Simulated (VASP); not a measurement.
Crystal: Cs2InAgCl6.

```
Cs In Ag Cl
1.0
     0.00000    5.23450    5.23450
     5.23450    0.00000    5.23450
     5.23450    5.23450    0.00000
Cs In Ag Cl
2 1 1 6
Direct
  0.75000 0.75000 0.75000
  0.25000 0.25000 0.25000
  0.00000 0.00000 0.00000
  0.50000 0.50000 0.50000
  0.76021 0.76021 0.23979
  0.23979 0.23979 0.76021
  0.76021 0.23979 0.76021
  0.23979 0.76021 0.76021
  0.23979 0.76021 0.23979
  0.76021 0.23979 0.23979
```

Program: VASP 6.6.1. Alike in all runs: task single point; potentials or basis VASP PAW PBE potentials, release 64 (Cs_sv, In_d, Ag, Cl); no spin polarisation; cell as given; k mesh 4 × 4 × 4; cutoff (eV) 520; smearing fermi-dirac 0.05 eV.

**Question.** Order these runs on this cell by their band gap on the k mesh, lowest first.
A. level PBEsol+U; U Ag d U = 8 eV
B. level PBEsol+U; U Ag d U = 2 eV
C. level PBEsol
D. level PBEsol+U; U Ag d U = 5 eV

**Answer.** C (1.04 eV), B (1.34 eV), D (1.71 eV), A (1.99 eV).

Caveats: spin-orbit coupling is left out, which moves the levels of the heavy elements.

Wall time of the runs with 10 atoms in the input: PBEsol single point, 3.5 min; PBEsol+U single point (3 runs), 3.5 to 4.7 min each. They ran on one MPI rank of Intel Xeon Platinum 8488C (Sapphire Rapids). The times give a sense of scale, and aren't a controlled comparison. The hosts were shared with other jobs, which can slow a run.
